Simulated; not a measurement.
**Te2Mo: the cell at several levels of theory**

How does the equilibrium cell of the known phase of Te2Mo (P6_3/mmc) with 6 atoms a cell depend on the functional? It is relaxed with PBE-D3(BJ), r2SCAN+rVV10 and PBE-D4.

Program: an electronic-structure code. PAW datasets, plane waves, zero pressure. The values are computed, spin-unpolarised, and not measurements.

### 1 The cell

Space group P6_3/mmc (No. 194), hexagonal; a = 3.518 Å, c = 13.974 Å in the conventional setting, 24.96 Å³ an atom. Around Te lie 3 Mo at 2.72 Å; around Mo lie 6 Te at 2.72 Å.

The structure in full:

```xyz
6
Lattice="3.5182 0.0000 0.0000 -1.7591 3.0469 0.0000 0.0000 0.0000 13.9736" Properties=species:S:1:pos:R:3 pbc="T T T"
Te    0.0000    2.0312    8.6776
Te    1.7591    1.0156    1.6908
Te    0.0000    2.0312   12.2828
Te    1.7591    1.0156    5.2960
Mo    0.0000    2.0312    3.4934
Mo    1.7591    1.0156   10.4802
```

### 2 Relaxing with PBE-D3(BJ)

The input, input.yaml:

```yaml
crystal:
  lattice:
    - [3.5182, 0.0, 0.0]
    - [-1.7591, 3.0468505756, 0.0]
    - [0.0, 0.0, 13.9736]
  atoms:
    - { symbol: Te, position: [0.3333333333, 0.6666666667, 0.621] }
    - { symbol: Te, position: [0.6666666667, 0.3333333333, 0.121] }
    - { symbol: Te, position: [0.3333333333, 0.6666666667, 0.879] }
    - { symbol: Te, position: [0.6666666667, 0.3333333333, 0.379] }
    - { symbol: Mo, position: [0.3333333333, 0.6666666667, 0.25] }
    - { symbol: Mo, position: [0.6666666667, 0.3333333333, 0.75] }
kpoints:
  mp_grid: { grid: [12, 12, 2] }
hamiltonian:
  xc: pbe
  dispersion: d3bj
scf:
  occupations: { method: fermi_dirac, width: 0.02 }
relax:
  f_tol: 0.005
  cell: {}
output:
  write_density: true
  write_potential: true
  elf: true
  volumetric_format: npy
```

Command:

```bash
$ dft run input.yaml --threads 4 --pin off --max-ram 9216MiB --backend cpu --events-out ev --progress --plain --runs-dir out
```

After this run come: Relaxation with r2SCAN+rVV10; Relaxing with PBE-D4.

What does the calculation give? Wanted: for each run, a; c; volume; space group; SCF geometries.

The runs gave:

| level | a (Å) | c (Å) | volume (Å³/atom) | space group | SCF geometries |
| --- | --- | --- | --- | --- | --- |
| PBE-D3(BJ) | 3.496 | 13.701 | 24.175 | P6_3/mmc | 6 |
| r2SCAN+rVV10 | 3.542 | 14.177 | 25.673 | P6_3/mmc | 7 |
| PBE-D4 | 3.502 | 13.732 | 24.307 | P6_3/mmc | 4 |

What this shows: From the start to the first minimum the volume moved by -3.2 %. The volume runs from PBE-D3(BJ) (least) to r2SCAN+rVV10 (most), a spread of 6.2 %, or 2.0 % in length if all axes shared it alike. A measured a is 3.52085 Å (quoted in “MBE growth of 2H-MoTe2 and 1T'-MoTe2 on 3D substrates”, 2017, arxiv:1705.00651); the misses are PBE-D3(BJ) -0.7 %, r2SCAN+rVV10 +0.6 %, PBE-D4 -0.5 %. A measured c is 13.9664 Å (quoted in “MBE growth of 2H-MoTe2 and 1T'-MoTe2 on 3D substrates”, 2017, arxiv:1705.00651); the misses are PBE-D3(BJ) -1.9 %, r2SCAN+rVV10 +1.5 %, PBE-D4 -1.7 %. The calculation is for a static lattice, without the thermal expansion and zero-point motion that a deposited cell holds.

**Sources of the measured values.**

Refinement of the X-ray pair distribution function of a ground, Te-flux-grown powder at 300 K gives a = 3.5186 Å and c = 13.9631 Å [11]. The smallest, indirect gap was measured in three ways on crystals grown by chemical vapour transport: 0.83 ± 0.05 eV from the threshold voltages of ionic-liquid-gated flakes at 270 K, 0.88 ± 0.05 eV from the extrapolated optical absorption edge at room temperature, and 0.96 ± 0.02 eV from tunnelling band onsets at 77 K [3]. The errors stand for band tails, the unknown energy of the phonon involved and sample-to-sample scatter, respectively [3]. Cooling widens the gap, which may explain part of the higher tunnelling value. Ellipsometry on exfoliated multilayers places the A exciton at 1.062 eV [10]; this is a bound state, so it lies below the direct quasiparticle gap. At 1550 nm the refractive index is about 4.84 in-plane and 3.3 out-of-plane [10], the latter being harder to determine by this technique. Photoemission from bulk-like flakes at 30–40 K gives a valence-band splitting at K of 252 meV, larger than in the monolayer and bilayer [8]. The splitting contains both spin-orbit and interlayer coupling, so a scalar-relativistic calculation is no match for it. The hole mass fitted at K along Γ–K is 1.56 m₀, about 2.5 times the value calculated in the same paper [8]; it depends on the fit range and should be used with caution.

Room-temperature Raman spectra of commercial crystals show E₂g² at 26.9, E₁g at 119.6 (edge plane only), A₁g at 173.3 and E₂g¹ at 234.0 cm⁻¹ with 632.8 nm excitation [1]. With 488 nm excitation, A₁g is at 174.47 cm⁻¹ and the high-frequency in-plane mode, there labelled E₂g², at 235.80 cm⁻¹ [2]; the two sets thus differ by 1–2 cm⁻¹. Bands at 143.3, 183.4, 201.7 and 207.4 cm⁻¹ are assigned to second-order processes at M [1] and are not zone-centre frequencies. The silent bulk modes B₂g (40.3 cm⁻¹), E₂u (117.2 cm⁻¹) and B₁u (168.9 cm⁻¹) are derived from a force-constant fit to N-layer Raman data [4]. The infrared-active E₁u mode appears at 235 cm⁻¹ in absorption spectra taken under pressure [5]. Resistivity indicates metallization at 15 GPa [6]. Muon spin rotation finds a local field that saturates at 200 mT at low temperature, read as long-range magnetic order below about 40 K [11]. A later study concludes that the host has no intrinsic magnetic order and that the signal comes from a magnetic muonium state [7]; on that reading the field does not describe the undisturbed crystal. In a few-layer film on sapphire with Te:Mo = 1.91, the Mo 3d₅/₂ and 3d₃/₂ binding energies are 227.8 and 230.9 eV, and those of Te 3d₅/₂ and 3d₃/₂ are 572.4 and 582.8 eV [9]. The separation of the two 3d₅/₂ levels, 344.7 eV [9], does not depend on the energy reference and is the safer quantity to compare.

Sources

[1] "Polarization analysis of first- and second-order Raman scattering from MoTe$_2$ single crystal" (2016, arXiv:1612.06218)
[2] "MBE growth of 2H-MoTe2 and 1T'-MoTe2 on 3D substrates" (2017, arXiv:1705.00651)
[3] "Surface transport and band gap structure of exfoliated 2H-MoTe$_2$ crystals" (2014, arXiv:1407.1219)
[4] "Unified description of the optical phonon modes in $N$-layer MoTe$_2$" (2015, arXiv:1509.02823)
[5] "Broadband infrared study of pressure-tunable Fano resonance and metallization transition in 2H-MoTe2" (2022, doi:10.1038/s41598-022-22089-0)
[6] "Superconductivity in Weyl Semimetal Candidate MoTe2" (2015, arXiv:1508.03502)
[7] "Hydrogen-impurity induced unconventional magnetism in semiconducting molybdenum ditelluride" (2022, arXiv:2206.03051)
[8] "Direct Measurement of the Electronic Structure and band gap nature of atomic-layer-thick 2H-MoTe2" (2020, arXiv:2001.05894)
[9] "Structural and Electrical Properties of MoTe$_2$ and MoSe$_2$ Grown by Molecular Beam Epitaxy" (2016, arXiv:1603.02656)
[10] "Optical Constants of Several Multilayer Transition Metal Dichalcogenides Measured by Spectroscopic Ellipsometry in the 300–1700 nm Range: High Index, Anisotropy, and Hyperbolicity" (2022, doi:10.1021/acsphotonics.2c00433)
[11] "Magnetism in Semiconducting Molybdenum Dichalcogenides" (2017, arXiv:1711.05392)

From “MBE growth of 2H-MoTe2 and 1T'-MoTe2 on 3D substrates”, 2017, arxiv:1705.00651, for a bulk crystal of Te2Mo: lattice constant a 3.52085 Å; lattice constant c 13.9664 Å.

Wall-clock times with 6 atoms in the input: PBE-D4 relaxation, 23 s; PBE-D3(BJ) relaxation, 34 s; r2SCAN+rVV10 relaxation, 1.7 min. They ran on 4 threads of Intel Xeon Platinum 8259CL (Skylake/Cascade Lake). The times give a sense of scale, and aren't a controlled comparison. The machines were shared, so the times are rough. The program was a development build.
